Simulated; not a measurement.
# Ti2AlC (P6_3/mmc): band structure with PBEsol

Aim: the band structure of Ti2AlC with PBEsol.

Program: an electronic-structure code. These are calculated values, not measurements. Logs are shortened: lines on timing, memory, paths and dates and some standing lists are left out, and cuts for length are marked.

### Step 1. The crystal as given

The structure is hexagonal, space group P6_3/mmc (No. 194). The conventional cell has a = 3.057 Å, b = 3.057 Å, c = 13.686 Å, α = 90.00°, β = 90.00°, γ = 120.00°. Around Ti (site symmetry 3m) lie 3 C at 2.11 Å. Around Al (site symmetry -6m2) lie 6 Ti at 2.88 Å and 6 Al at 3.06 Å. Around C (site symmetry -3m) lie 6 Ti at 2.11 Å.

The cell comes from a database or a generator and needn't be the stable form of this composition.

### Step 2. Band structure, PBEsol

The input, input.yaml:

```yaml
crystal:
  lattice:
    - [3.0574483753, 0.0, 0.0]
    - [-1.5287241877, 2.6478279638, 0.0]
    - [0.0, 0.0, 13.68598019]
  atoms:
    - { symbol: Ti, position: [0.3333333333, 0.6666666667, 0.41598689] }
    - { symbol: Ti, position: [0.6666666667, 0.3333333333, 0.91598689] }
    - { symbol: Ti, position: [0.6666666667, 0.3333333333, 0.58401311] }
    - { symbol: Ti, position: [0.3333333333, 0.6666666667, 0.08401311] }
    - { symbol: Al, position: [0.6666666667, 0.3333333333, 0.25] }
    - { symbol: Al, position: [0.3333333333, 0.6666666667, 0.75] }
    - { symbol: C, position: [0.0, 0.0, 0.5] }
    - { symbol: C, position: [0.0, 0.0, 0.0] }
hamiltonian:
  xc: pbesol
  pseudopotentials: { kind: paw }
kpoints:
  mp_grid: { grid: [10, 10, 2] }
  band_path:
    path:
      - [[0.0, 0.0, 0.0], [0.5, 0.0, 0.0], [0.3333333333, 0.3333333333, 0.0], [0.0, 0.0, 0.0], [0.0, 0.0, 0.5], [0.5, 0.0, 0.5], [0.3333333333, 0.3333333333, 0.5], [0.0, 0.0, 0.5]]
      - [[0.5, 0.0, 0.5], [0.5, 0.0, 0.0]]
      - [[0.3333333333, 0.3333333333, 0.0], [0.3333333333, 0.3333333333, 0.5]]
    npoints: 10
scf:
  occupations: { method: fermi_dirac, width: 0.05 }
  n_extra_bands: 20
output:
  forces: true
  stress: true
  eigenvalues: true
  fatbands: true
```

Potentials or basis: built-in PAW.

Started as:

```sh
dft run input.yaml --threads 4 --pin off --max-ram 11264MiB --backend cpu --events-out ev --progress --plain --runs-dir out
```

Log:

```text
Warning: RAYON_NUM_THREADS=4 ignored (pool sized by the plan → 4); use --threads N
scf.n_extra_bands = 20 over 31 filled bands (N_el = 62.0): the run solves 51 bands
Engine: dft, x86_64-unknown-linux-gnu
Pseudopotentials: kind: paw
Pseudopotential: Ti, paw, valence charge 12, recommended cutoff 420 eV (normal), Ti.paw
Pseudopotential: Al, paw, valence charge 3, recommended cutoff 420 eV (normal), Al.paw
Pseudopotential: C, paw, valence charge 4, recommended cutoff 420 eV (normal), C.paw
Functional definition: PBEsol
  exchange = pbesol_x
  correlation = pbesol_c
Crystal: 8 atoms, lattice volume = 110.796 Å³
Basis set: ecut = 420 eV, 2157 PW (Γ), exchange–correlation on 48×48×192 points (8 copies of the dense FFT grid, shifted against one another)
Bands: 51, of which v1, the nominal top of the filled ones, is band 31 counted from 1 (30 counted from 0)
Symmetry: 24 space group operations
Space group: P63/mmc (ITA 194), of the structure as read, at distance tolerance 4.8e-5 Å
k-points: 28 of 200
Non-local potential: Ti, projectors of the file, l = 0: 3, l = 1: 2, l = 2: 3, l = 3: 1
Non-local potential: Al, projectors of the file, l = 0: 2, l = 1: 2, l = 2: 1
Non-local potential: C, projectors of the file, l = 0: 2, l = 1: 2, l = 2: 1
PAW form: soft (Blöchl's): semilocal exchange-correlation on the pseudo side does not see the compensation charge
PAW frozen core: Ti, regenerated for the run's functional, and the local potential with it (the file was generated under x = pbe(κ = 0.804, μ = 0.2195149727645171), c = pbe(β = 0.06672455060314922))
PAW frozen core: Al, regenerated for the run's functional, and the local potential with it (the file was generated under x = pbe(κ = 0.804, μ = 0.2195149727645171), c = pbe(β = 0.06672455060314922))
PAW frozen core: C, regenerated for the run's functional, and the local potential with it (the file was generated under x = pbe(κ = 0.804, μ = 0.2195149727645171), c = pbe(β = 0.06672455060314922))
PAW one-centre angular grid: Ti, 590 points (default); XC on 64 Gauss nodes
PAW one-centre angular grid: Al, 110 points (default); XC on 64 Gauss nodes
PAW one-centre angular grid: C, 110 points (default); XC on 64 Gauss nodes
Initial density: superposition of atomic densities (neutral atoms: chi_scale 0, normalization atom), corrected by the library's trained network
Initial wavefunctions: pseudopotential atomic-orbital guess
Functional: x = pbesol(κ = 0.804, μ = 0.12345679012345678), c = pbesol(β = 0.046)
SCF iter   1: F=—  HF=-11444.152953 eV  |F-HF|=—  |Δ(HF+E_count)|=         —  Δρ=6.15e-3  dr2=4.18e-2  ethr=1.77e-3  ⟨swp⟩=5.5  Hψ=5497  notcnv=0  defer=96
preconditioner: auto → Kerker (q_TF=auto, 2.477 Å⁻¹)  [metal: Δε(μ)=0.040 eV  Ē_g=7.196 eV  σ=0.050 eV  W_gap=0.19  n_scr=28 (ndim 8)  ℏωp=19.3 eV  f_vac=0.000  D(μ)=2.81/eV (n_scr^D=8)]
SCF iter   2: F=—  HF=-11444.142837 eV  |F-HF|=—  |Δ(HF+E_count)|=   1.01e-2  Δρ=2.90e-3  dr2=1.03e-2  ethr=6.75e-5  ⟨swp⟩=2.0  Hψ=1882  notcnv=0  defer=314
SCF iter   3: F=—  HF=-11444.140058 eV  |F-HF|=—  |Δ(HF+E_count)|=   2.78e-3  Δρ=4.31e-4  dr2=2.46e-4  ethr=1.67e-5  ⟨swp⟩=2.2  Hψ=1788  notcnv=0  defer=314
SCF iter   4: F=—  HF=-11444.140009 eV  |F-HF|=—  |Δ(HF+E_count)|=   4.89e-5  Δρ=9.08e-5  dr2=1.26e-5  ethr=3.96e-7  ⟨swp⟩=2.0  Hψ=1467  notcnv=0  defer=314
SCF iter   5: F=—  HF=-11444.139897 eV  |F-HF|=—  |Δ(HF+E_count)|=   1.12e-4  Δρ=1.62e-5  dr2=4.68e-7  ethr=2.03e-8  ⟨swp⟩=2.0  Hψ=1452  notcnv=0  defer=314
SCF iter   6: F=-11444.139897 eV  HF=-11444.139897 eV  |F-HF|=2.74e-8  |Δ(HF+E_count)|=   9.35e-8  Δρ=3.86e-6  dr2=3.57e-8  ethr=1.61e-10  ⟨swp⟩=9.5  Hψ=6075  notcnv=0
SCF 1 converged in 6 iterations: F = -11444.139897 eV  dr2 = 3.57e-8
NSCF: frozen V_eff on 93 k-points
SCF converged after 6 iterations
Free energy (F): -11444.139897 eV
Harris-Foulkes:  -11444.139897 eV  (|F-HF|=2.74e-8)
Internal energy: -11444.116306 eV  (E = F + TS)
E sigma→0 (E₀):  -11444.128102 eV
Entropy (-TS):   -0.023590 eV (-2.949 meV/atom)
Fermi energy:    11.456330 eV
--- Per-component energies (eV) ---
  E_band       = -632.589492
  E_kinetic    = 1314.972290
  E_local      = -5514.785088  (includes V_loc(G=0)·N_el)
  E_nonlocal   = 105.734062
  E_hartree    = 2414.192073
  E_xc         = -565.206322
  E_vxc        = -668.626654  (∫ρ·V_xc dr)
  E_paw        = -5187.179958  (= ΣΔE_a)
  E_vpaw       = -698.263433  (= ΣTr[D̂ρ^β])
  E_aug_tail   = 0.000526  (compensation charges beyond the density's cutoff)
  E_ewald      = -4012.481905
  E_core_change = 0.638016  (= ΣΔE_core)
  E_smearing   = -0.023590  (= −TS)
  E_closure    = -0.000000  (closes the sum)
  Σ components = -11444.139897   (vs F -11444.139897, Δ=0.00e0)
--- Forces (eV/Å), atoms counted from 1 ---
  atom   1  Ti    -0.00000000     0.00000000     0.35119397
  atom   2  Ti     0.00000000    -0.00000000     0.35119397
  atom   3  Ti    -0.00000000    -0.00000000    -0.35119397
  atom   4  Ti     0.00000000     0.00000000    -0.35119397
  atom   5  Al     0.00000000    -0.00000000     0.00000000
  atom   6  Al    -0.00000000     0.00000000     0.00000000
  atom   7  C     -0.00000000     0.00000000     0.00000000
  atom   8  C      0.00000000    -0.00000000     0.00000000
  max |Σ_I F_I| component: 7.17e-17 eV/Å
--- Stress (GPa, compression-positive) ---
       -3.316876      -0.000000       0.000000
       -0.000000      -3.316876       0.000000
        0.000000       0.000000      -3.169895
  P = ⅓ Tr σ = -3.2679 GPa (-32.679 kbar)
--- Band table (eV; the first three rows and the last of 28) ---
  k-point 0: bands = ["-44.8349", "-44.8348", "-44.7629", "-44.7628", "-21.4772", "-21.4747", "-21.0875", "-21.0848", "-20.9922", "-20.9922", "-20.9921", "-20.9921", "-20.9427", "-20.9427", "-20.9426", "-20.9426", "0.2766", "0.3583", "3.5477", "4.0361", "6.0850", "7.0315", "9.1777", "9.1777", "9.1812", "9.1812", "9.1879", "10.1286", "11.7943", "12.1228", "12.3516", "12.3516", "12.3717", "12.3717", "13.2636", "13.2636", "13.3118", "13.3118", "14.0829", "14.0829", "14.1434", "14.1434", "15.5592", "15.7994", "16.4532", "17.5215", "17.7573", "17.7573", "17.8856", "17.8856", "20.1113"]
  k-point 1: bands = ["-44.8348", "-44.8348", "-44.7628", "-44.7628", "-21.4759", "-21.4759", "-21.0862", "-21.0862", "-20.9921", "-20.9921", "-20.9921", "-20.9921", "-20.9426", "-20.9426", "-20.9426", "-20.9426", "0.3163", "0.3163", "3.7666", "3.7666", "6.5428", "6.5428", "9.1795", "9.1795", "9.1795", "9.1795", "9.6737", "9.6737", "11.9850", "11.9850", "12.3616", "12.3616", "12.3616", "12.3616", "13.2871", "13.2871", "13.2871", "13.2871", "14.1138", "14.1138", "14.1138", "14.1138", "15.6476", "15.6476", "16.9510", "16.9510", "17.8204", "17.8204", "17.8204", "17.8204", "20.9426"]
  k-point 2: bands = ["-44.8286", "-44.8286", "-44.7597", "-44.7597", "-21.4668", "-21.4645", "-21.1019", "-21.0996", "-21.0177", "-21.0173", "-21.0051", "-21.0051", "-20.9731", "-20.9730", "-20.9460", "-20.9460", "0.4180", "0.4895", "3.7548", "4.1874", "6.3136", "7.2159", "8.5549", "8.9227", "9.2038", "9.2072", "9.6660", "10.1368", "11.7801", "12.0758", "12.0795", "12.2134", "12.4753", "12.5024", "12.8908", "13.1588", "13.2086", "13.2657", "14.1295", "14.1592", "14.2263", "14.2352", "15.7076", "16.1337", "16.7229", "17.4259", "17.7110", "17.7618", "17.9046", "18.0229", "20.4059"]
  k-point 27: bands = ["-44.7488", "-44.7488", "-44.7396", "-44.7396", "-21.3627", "-21.3627", "-21.3265", "-21.3265", "-21.2895", "-21.2895", "-21.1515", "-21.1515", "-21.0929", "-21.0929", "-21.0764", "-21.0764", "1.8963", "1.8963", "7.4172", "7.4172", "7.8070", "7.8070", "8.6190", "8.6190", "8.9369", "8.9369", "10.0290", "10.0290", "10.4832", "10.4832", "10.7341", "10.7341", "11.8243", "11.8243", "13.2076", "13.2076", "13.8438", "13.8438", "14.4063", "14.4063", "14.4505", "14.4505", "15.0169", "15.0169", "16.2540", "16.2540", "16.3875", "16.3875", "16.8888", "16.8888", "17.6550"]
```

Wall time 9.7 s (4 threads of Intel Xeon Platinum 8488C (Sapphire Rapids), shared host); peak memory 0.64 GiB.

What came out:

```
Free energy            : -11444.1399 eV
Pressure               : -3.3 GPa
Largest force          : 0.351 eV/Å
Band gap on the k mesh : none (metal or under the smearing width)
```

Forces on the atoms (eV/Å):
```
Ti   0.000  0.000  0.351
Ti   0.000  0.000  0.351
Ti   0.000  0.000 -0.351
Ti   0.000  0.000 -0.351
Al   0.000  0.000  0.000
Al   0.000  0.000  0.000
C    0.000  0.000  0.000
C    0.000  0.000  0.000
```

Levels at the corners of the path, in eV from the Fermi level:
```
point  band 28  band 29  band 30  band 31  band 32  band 33  band 34  band 35  band 36  band 37
    Γ    -1.33     0.34     0.67     0.90     0.90     0.92     0.92     1.81     1.81     1.86
    M    -2.14    -1.32    -1.28    -0.74    -0.73     1.63     2.12     2.20     2.44     2.89
    K    -1.19    -1.18    -1.18    -0.76    -0.76    -0.20     0.88     1.95     1.95     2.13
    Γ    -1.33     0.34     0.67     0.90     0.90     0.92     0.92     1.81     1.81     1.86
    A    -1.78     0.53     0.53     0.91     0.91     0.91     0.91     1.83     1.83     1.83
    L    -2.36    -1.29    -1.29    -0.73    -0.73     1.89     1.89     2.31     2.31     2.92
    H    -1.57    -1.23    -1.23    -0.71    -0.71     0.34     0.34     1.79     1.79     2.42
    A    -1.78     0.53     0.53     0.91     0.91     0.91     0.91     1.83     1.83     1.83
    L    -2.36    -1.29    -1.29    -0.73    -0.73     1.89     1.89     2.31     2.31     2.92
    M    -2.14    -1.32    -1.28    -0.74    -0.73     1.63     2.12     2.20     2.44     2.89
    K    -1.19    -1.18    -1.18    -0.76    -0.76    -0.20     0.88     1.95     1.95     2.13
    H    -1.57    -1.23    -1.23    -0.71    -0.71     0.34     0.34     1.79     1.79     2.42
```

Caveat: the PAW data sets come from PBE, with cores solved anew for the run's functional, which leaves a small shift of forces and pressure.

### Step 3. For comparison

An earlier run on the cell as given: functional PBEsol; potentials or basis built-in PAW; cutoff 420 eV (not typed: the program's choice for these potentials); k mesh 10 × 10 × 2; occupations fermi-dirac, width 0.05 eV; no spin polarisation.

* Pressure: -3.3 GPa
* Largest force: 0.351 eV/Å
* Band gap on the k mesh: none (metal or under the smearing width)
